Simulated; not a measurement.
What does the program print for the nuclei with this input?

The cell is a computed structure from the Materials Project (it need not be an observed phase).

```yaml
crystal:
  lattice:
    - [0.0, 5.237456, 5.237456]
    - [5.237456, 0.0, 5.237456]
    - [5.237456, 5.237456, 0.0]
  atoms:
    - { symbol: Cs, position: [0.25, 0.25, 0.25] }
    - { symbol: Cs, position: [0.75, 0.75, 0.75] }
    - { symbol: Mg, position: [0.5, 0.5, 0.5] }
    - { symbol: Fe, position: [0.0, 0.0, 0.0], spin: 3.0 }
    - { symbol: C, position: [0.820264, 0.179736, 0.820264] }
    - { symbol: C, position: [0.179736, 0.820264, 0.820264] }
    - { symbol: C, position: [0.179736, 0.820264, 0.179736] }
    - { symbol: C, position: [0.820264, 0.820264, 0.179736] }
    - { symbol: C, position: [0.820264, 0.179736, 0.179736] }
    - { symbol: C, position: [0.179736, 0.179736, 0.820264] }
    - { symbol: "N", position: [0.707551, 0.707551, 0.292449] }
    - { symbol: "N", position: [0.292449, 0.707551, 0.292449] }
    - { symbol: "N", position: [0.292449, 0.707551, 0.707551] }
    - { symbol: "N", position: [0.707551, 0.292449, 0.707551] }
    - { symbol: "N", position: [0.707551, 0.292449, 0.292449] }
    - { symbol: "N", position: [0.292449, 0.292449, 0.707551] }
magnetization:
  spin_polarized: true
kpoints:
  mp_grid: { grid: [6, 6, 6] }
scf:
  occupations: { method: fermi_dirac, width: 0.05 }
hamiltonian:
  xc: pbe
  pseudopotentials: { kind: paw }
output:
  forces: true
  stress: true
  populations: true
  efg:
    quadrupole_moments_barn: { Cs: -0.00343, Mg: 0.1994, Fe: 0.16, "N": 0.02044 }
    contact_densities: true
  write_density: true
  write_potential: true
  elf: true
  volumetric_format: npy
```

The quadrupole moment typed for Fe is that of the 14.4 keV Mössbauer state of ⁵⁷Fe; the ground state has I = 1/2 and no quadrupole moment.

```sh
dft run input.yaml --threads 1 --pin off --max-ram 2560MiB --backend cpu --events-out ev --progress --plain --runs-dir out
```

Of the output, the block on the nuclei alone is shown; the set-up, the SCF iterations, energies, forces and stress are cut. One atom of each set with nearly equal values is shown.

```
--- PAW observables at the nuclei: V_zz in 10²¹ V/m², potentials from the cell's mean, atoms counted from 1 ---
  atom   1  Cs V_zz =    +0.000000   η = 0.0000   by run symmetry: forbidden   C_q = -0.0000 MHz
            electrostatic potential = -9371.422616 V   contact ρ = 1900597.645487 e/Å³   contact ρ_s (e/Å³): all electrons -0.000006, valence -0.000009
  atom   3  Mg V_zz =    +0.000000   η = 0.0000   by run symmetry: forbidden   C_q = +0.0000 MHz
            electrostatic potential = -1099.960067 V   contact ρ = 7795.287541 e/Å³   contact ρ_s (e/Å³): all electrons -0.000002, valence -0.000002
  atom   4  Fe V_zz =    -0.000000   η = 0.0000   by run symmetry: forbidden   C_q = -0.0000 MHz
            electrostatic potential = -3199.551873 V   contact ρ = 100581.965541 e/Å³   contact ρ_s (e/Å³): all electrons +0.000018, valence +0.000019
  atom   5  C  V_zz =    -5.665635   η = 0.0000   by run symmetry: allowed
            electrostatic potential = -411.736965 V   contact ρ = 871.239561 e/Å³   contact ρ_s (e/Å³): all electrons -0.000003, valence -0.000003
  atom  11  N  V_zz =    -5.496297   η = 0.0000   by run symmetry: allowed   C_q = -2.7165 MHz
            electrostatic potential = -511.365715 V   contact ρ = 1416.782056 e/Å³   contact ρ_s (e/Å³): all electrons +0.000001, valence +0.000002
```

The run took 71 s of wall time (70 s of CPU time) and 0.97 GiB at its peak, on 1 thread of Arm Neoverse V2 (aarch64; 8 cores open to the job, memory cap 2.5 GiB, no GPU), a shared host with a load of 0.2 a core.

The largest force is 0.4 eV/Å, so the atoms aren't at the calculated equilibrium and relaxing them would move these values. The start moments die out, and the run ends without spin.
